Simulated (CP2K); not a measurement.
Runs of CP2K 2026.2 on HgS. The structure is trigonal, space group P3_221 (No. 154). Conventional cell: a = 4.145 Å, b = 4.145 Å, c = 9.496 Å, α = 90.00°, β = 90.00°, γ = 120.00°. Around Hg (site symmetry 2) lie 2 S at 2.37 Å. S (site symmetry 2) has 2 Hg at 2.37 Å as nearest neighbours. Measurements of this composition are mostly on another form, of space group No. 152.

```tsv
level	potentials or basis	smearing	EPS_DEFAULT	NGRIDS	points a segment of the path (NPOINTS)	bands added on the path	CUTOFF of the grids	gap on the mesh (eV)	pressure (GPa)	largest force (eV/Å)
LDA	GTH_POTENTIALS Hg GTH-PADE-q12, S GTH-PADE-q6; TZVP-MOLOPT-PBE-GTH basis	fermi-dirac 0.01 eV	1.0E-9	4	10	2	450 Ry	(a)	-0.9	0.22
r2SCAN	POTENTIAL_UZH Hg GTH-SCAN-q12, S GTH-SCAN-q6; TZVP-MOLOPT-SCAN-GTH basis	fermi-dirac 0.01 eV	1.0E-10	5	6	2	675 Ry	1.66	2.5	0.19
TB-mBJ	POTENTIAL_UZH Hg GTH-PBE-q12, S GTH-PBE-q6; TZVP-MOLOPT-PBE-GTH basis	fermi-dirac 0.1 eV	1.0E-10	5	10	6	675 Ry	(b)	-	-
PBEsol	POTENTIAL_UZH Hg GTH-PBE-q12, S GTH-PBE-q6; TZVP-MOLOPT-PBE-GTH basis	fermi-dirac 0.1 eV	1.0E-9	5	6	2	450 Ry	1.30	2.2	0.49
```

Alike in all rows: task band structure; no spin polarisation; cell as given; k mesh 8 × 8 × 3.

Q: Estimate the missing entries.

A: (a) 1.24; (b) 1.67.

Caveats: spin-orbit coupling is left out, which moves the levels of the heavy elements; the basis of atomic orbitals isn't converged, which shifts pressures, moduli and gaps; the potentials were made for another functional, which shifts forces and pressure (some runs); this is a model potential without an energy functional, so only levels have meaning (some runs).

A k mesh can miss the band edges, and the runs leave out spin-orbit coupling on Hg.

Wall times with 6 atoms in the input: LDA band structure, 25 s; PBEsol band structure, 25 s; r2SCAN band structure, 61 s; TB-mBJ band structure, 75 s. They ran on 4 MPI ranks of Arm Neoverse V1. Launch command: `OMP_NUM_THREADS=1 mpirun -n 4 cp2k.psmp -i hgs_bands.inp -o hgs_bands.out`. Each time covers all that its run computed. The hosts were shared, so the times are rough.
